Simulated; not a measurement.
# NbH under strains and displacements

Theory: DFT PBE, scalar-relativistic, plane waves, PAW.

Cutoff 420 eV; k points 14×14×10 on the computed 4-atom cell (Γ-centred); Gaussian smearing, width 0.10 eV; no spin polarisation.

Reference cell:

```
CELL_PARAMETERS angstrom
1.84537 -2.39320 0.00000
1.84537 2.39320 0.00000
0.00000 0.00000 4.80423
ATOMIC_POSITIONS crystal
Nb 0.75000 0.25000 0.26884
Nb 0.25000 0.75000 0.73116
H 0.25000 0.25000 0.00000
H 0.75000 0.75000 0.00000
```

Each variant moves atoms of this cell by the vectors given, if any (Å), and then applies a symmetric strain (tensor components, Cartesian axes). The reference cell isn't relaxed at this level. Energies are per atom at zero smearing, counted from the lowest variant. Pressure is positive in compression.

1. strain (xx yy zz yz xz xy, %) -1.57 -6.67 0.24 0.00 0.00 0.00; moves: Nb1 (0.000, 0.000, -0.354); Nb2 (0.000, 0.000, 0.354)
2. strain (xx yy zz yz xz xy, %) -2.85 -4.45 -4.26 0.00 0.00 0.00; moves: Nb1 (0.000, 0.000, -0.141); Nb2 (0.000, 0.000, 0.141)
3. strain (xx yy zz yz xz xy, %) 3.16 5.11 4.21 0.00 0.00 0.00; moves: Nb1 (0.000, 0.000, -0.085); Nb2 (0.000, 0.000, 0.085)
4. strain (xx yy zz yz xz xy, %) -1.30 -3.60 -5.00 0.00 0.00 0.00; moves: Nb1 (0.000, 0.000, 0.212); Nb2 (0.000, 0.000, -0.212)
5. strain (xx yy zz yz xz xy, %) 1.53 -2.66 5.15 0.00 0.00 0.00; moves: Nb1 (0.000, 0.000, 0.354); Nb2 (0.000, 0.000, -0.354)

| result | ΔE (meV/atom) | P (GPa) | largest force (eV/Å) |
| --- | --- | --- | --- |
| A | 130.1 | 33.46 | 4.67 |
| B | 0.0 | -16.93 | 1.05 |
| C | 276.2 | 31.51 | 6.28 |
| D | 569.1 | 14.58 | 6.98 |
| E | 828.9 | 58.33 | 9.46 |

**Question.** Which variant gave which result?

**Answer.** A is 2, B is 3, C is 4, D is 5, E is 1.

Time and hardware: 5 timed runs behind this (PBE single point; inputs of 4 atoms) needed 18 to 25 s of wall time each (median 23 s), on one thread (processor not recorded). The program was a development build.
